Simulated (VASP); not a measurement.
A run of VASP 6.6.1 is set up as follows.

The input INCAR:

```
ALGO = Normal
EDIFF = 1E-6
ENCUT = 450
GGA = PS
ISIF = 2
ISMEAR = 0
ISPIN = 2
LASPH = T
LCHARG = F
LDAU = T
LDAUJ = 0 0
LDAUL = 2 -1
LDAUPRINT = 1
LDAUTYPE = 2
LDAUU = 2 0
LMAXMIX = 4
LORBIT = 11
LREAL = F
LWAVE = F
MAGMOM = 1 -1 0 0 0 0
NELM = 150
PREC = Accurate
SIGMA = 0.05
```

KPOINTS

```
k-points
0
Gamma
  11 11 3
```

The input POSCAR:

```
TaS2
1.0
    3.3140005200      0.0000000000      0.0000000000
   -1.6570002600      2.8700086400      0.0000000000
    0.0000000000      0.0000000000     12.0969990500
Ta S
2 4
Direct
    0.0000000000      0.0000000000      0.2500000000
    0.0000000000      0.0000000000      0.7500000000
    0.3333333333      0.6666666667      0.1212000000
    0.6666666667      0.3333333333      0.6212000000
    0.3333333333      0.6666666667      0.3788000000
    0.6666666667      0.3333333333      0.8788000000
```

Potentials or basis: VASP PAW PBE potentials, release 64 (Ta_pv, S).

Run with:

```sh
$ cat potpaw_PBE.64/Ta_pv/POTCAR potpaw_PBE.64/S/POTCAR > POTCAR
$ mpirun -np 1 vasp_std > vasp.out
```

Problem. Predict the largest force.

Solution. 0.128 eV/Å.

Problem. What does it give for the band gap on the k mesh?

Solution. None (metal or under the smearing width).

Problem. What does it give for the net moment?

Solution. 0.00 μB per cell.

Eigenvalues of the final occupation matrices:
```
    site  spin  trace               eigenvalues
site 1 d     1   1.14  0.19 0.22 0.22 0.26 0.26
site 1 d     2   1.15  0.19 0.22 0.22 0.26 0.26
site 2 d     1   1.15  0.19 0.22 0.22 0.26 0.26
site 2 d     2   1.14  0.19 0.22 0.22 0.26 0.26
```

Caveat: the PAW data sets were made with another functional, which shifts forces and pressure a little. The state reached can hang on the start; a lower one may exist.

Timing: the PBEsol+U single point behind this (6 atoms in its input) took 3.1 min (wall time) on one MPI rank of Intel Xeon 6975P-C (Granite Rapids). The host was shared, so the time is rough.
